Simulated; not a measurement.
# Na$_{2}$S: ab initio molecular dynamics

The calculation used an electronic-structure code, DFT PBEsol, scalar-relativistic, plane waves, PAW. The runs took a 420 eV cutoff, a shifted (0.5, 0.5, 0.5 steps) 2×2×2 mesh and Fermi–Dirac smearing (0.069 eV). The mesh is coarse. No spin polarisation.

18 atoms, starting at 1.02 times the perfect crystal's volume (space group Fm-3m, the cell as given, not relaxed at this level); constant energy, velocities drawn at 800 K, fixed cell; 38 steps of 3 fs. The run is short and not equilibrated.

First frame:

```
Na S
1.0
     6.56922    3.28461   -3.28461
     3.28461    6.56922    3.28461
     6.56922   -3.28461    3.28461
Na S
12 6
Direct
  0.45833 0.33333 0.62500
  0.79167 0.66667 0.62500
  0.95833 0.33333 0.12500
  0.29167 0.66667 0.12500
  0.62500 0.00000 0.12500
  0.12500 0.00000 0.62500
  0.37500 0.00000 0.87500
  0.70833 0.33333 0.87500
  0.87500 0.00000 0.37500
  0.20833 0.33333 0.37500
  0.54167 0.66667 0.37500
  0.04167 0.66667 0.87500
  0.50000 0.00000 0.50000
  0.83333 0.33333 0.50000
  0.00000 0.00000 0.00000
  0.33333 0.33333 0.00000
  0.66667 0.66667 0.00000
  0.16667 0.66667 0.50000
```

```
Mean temperature over the second half                                                                                                                                                                         : 395 K
Mean pressure over the second half (kinetic part included)                                                                                                                                                    : 0.2 GPa
Mean potential energy above the perfect crystal (as given, at volume ratio 1; besides heat the difference comes from the volume, 2 % larger; its own run had another smearing, without effect beside its gap) : 51 meV/atom
Drift of the conserved energy over the run                                                                                                                                                                    : 0.17 meV/atom
Mean-square drift of Na from first to last step (mean shift of all atoms removed)                                                                                                                             : 0.06 Å²
Mean-square drift of S from first to last step (mean shift of all atoms removed)                                                                                                                              : 0.03 Å²
```

Pair distribution functions g(r), second half of the run, up to half the cell's height:

| r (Å) | Na-Na | Na-S |
| --- | --- | --- |
| 2.25 | 0.0 | 0.0 |
| 2.35 | 0.0 | 0.0 |
| 2.45 | 0.0 | 0.1 |
| 2.55 | 0.0 | 0.6 |
| 2.65 | 0.0 | 5.0 |
| 2.75 | 0.0 | 8.4 |
| 2.85 | 0.2 | 5.6 |
| 2.95 | 0.5 | 3.7 |
| 3.05 | 1.4 | 2.2 |
| 3.15 | 2.5 | 1.2 |
| 3.25 | 4.5 | 0.8 |

Along the run (potential energy from its first value; pressure with the kinetic part):

| t (fs) | T (K) | ΔE_pot (meV/atom) | P (GPa) |
| --- | --- | --- | --- |
| 0.0 | 800 | 0.0 | -0.4 |
| 3.0 | 792 | 1.0 | -0.4 |
| 6.0 | 767 | 4.0 | -0.3 |
| 9.0 | 727 | 8.9 | -0.3 |
| 12.0 | 674 | 15.4 | -0.2 |
| 15.0 | 609 | 23.3 | -0.1 |
| 18.0 | 537 | 32.3 | 0.0 |
| 21.0 | 459 | 41.7 | 0.1 |
| 24.0 | 382 | 51.2 | 0.2 |
| 27.0 | 310 | 60.0 | 0.4 |
| 30.0 | 246 | 67.8 | 0.4 |
| 33.0 | 196 | 74.0 | 0.5 |
| 36.0 | 160 | 78.4 | 0.6 |
| 39.0 | 138 | 81.0 | 0.6 |
| 42.0 | 131 | 81.9 | 0.6 |
| 45.0 | 135 | 81.4 | 0.6 |
| 48.0 | 149 | 79.7 | 0.5 |
| 51.0 | 169 | 77.1 | 0.5 |
| 54.0 | 194 | 74.1 | 0.5 |
| 57.0 | 223 | 70.6 | 0.4 |
| 60.0 | 252 | 67.0 | 0.4 |
| 63.0 | 283 | 63.3 | 0.3 |
| 66.0 | 313 | 59.6 | 0.3 |
| 69.0 | 343 | 55.9 | 0.2 |
| 72.0 | 372 | 52.4 | 0.2 |
| 75.0 | 399 | 49.1 | 0.2 |
| 78.0 | 424 | 46.0 | 0.1 |
| 81.0 | 446 | 43.4 | 0.1 |
| 84.0 | 463 | 41.2 | 0.1 |
| 87.0 | 476 | 39.6 | 0.1 |
| 90.0 | 484 | 38.6 | 0.1 |
| 93.0 | 486 | 38.4 | 0.1 |
| 96.0 | 480 | 39.1 | 0.1 |
| 99.0 | 468 | 40.6 | 0.2 |
| 102.0 | 450 | 42.9 | 0.2 |
| 105.0 | 425 | 45.8 | 0.2 |
| 108.0 | 397 | 49.3 | 0.3 |
| 111.0 | 368 | 52.8 | 0.3 |
| 114.0 | 343 | 56.0 | 0.4 |

Wall times with 18 atoms in the input: PBEsol single point, 2.7 s; PBEsol dynamics run, 65 s. They ran on 4 threads (processor not recorded). Launch command: `dft run input.yaml --threads 4 --pin off --max-ram 5120MiB --backend cpu --events-out ev --progress --plain --runs-dir out`. Each time covers all that its run computed. The program was a development build.
